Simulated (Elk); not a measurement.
An Elk run on EuN with settings drawn from a wide range, so not all are converged; totals and levels move with the basis, and no second program has checked them. The calculation used DFT, Wu-Cohen GGA, all-electron APW+lo, Dirac cores, scalar-relativistic bands (Elk 11.2.3 with local patches). Elk's input is in atomic units.

Command: `OMP_NUM_THREADS=1 elk`

```
tasks
  0
  110
  115
  15
  10
  21

xctype
  26

rgkmax
  6

gmaxvr
  10

lmaxapw
  12

lmaxo
  7

lmaxi
  2

nrmtscf
  1

nempty
  12

epspot
  1e-07

epsengy
  0.0001

maxscl
  60

swidth
  0.004

stype
  3

lradstp
  2

mixtype
  3

hmaxvr
  6

reducebf
  0.5

spinpol
  .true.

tforce
  .true.

spincore
  .true.

sppath
  './'

avec
  0.00000000000 4.73754339444 4.73754339444
  4.73754339444 0.00000000000 4.73754339444
  4.73754339444 4.73754339444 0.00000000000

atoms
  2
  'Eu.in'
  1
  0.000000000000 0.000000000000 0.000000000000   0.000 0.000 -0.500
  'N.in'
  1
  0.500000000000 0.500000000000 0.500000000000   0.000 0.000 0.000

ngridk
  6 6 6

wplot
  120 100 1
  -0.55 0.3

plot1d
  8 30
  0.0000000000 0.0000000000 0.0000000000
  0.5000000000 0.0000000000 0.5000000000
  0.6250000000 0.2500000000 0.6250000000
  0.3750000000 0.3750000000 0.7500000000
  0.0000000000 0.0000000000 0.0000000000
  0.5000000000 0.5000000000 0.5000000000
  0.5000000000 0.2500000000 0.7500000000
  0.5000000000 0.0000000000 0.5000000000
```

Muffin-tin radii in the species files: N 1.70, Eu 2.65 bohr.

The geometry is COD entry 9008631, unchecked; take it as a test cell.

Q: What does the run give?

A: It refused before any iteration.
```
Error(init0): requested spin-polarised run with spin-unpolarised
 exchange-correlation functional
```

Timing: the Elk run behind this (2 atoms in its input) lasted 0.02 s of wall time on one thread (processor not recorded).
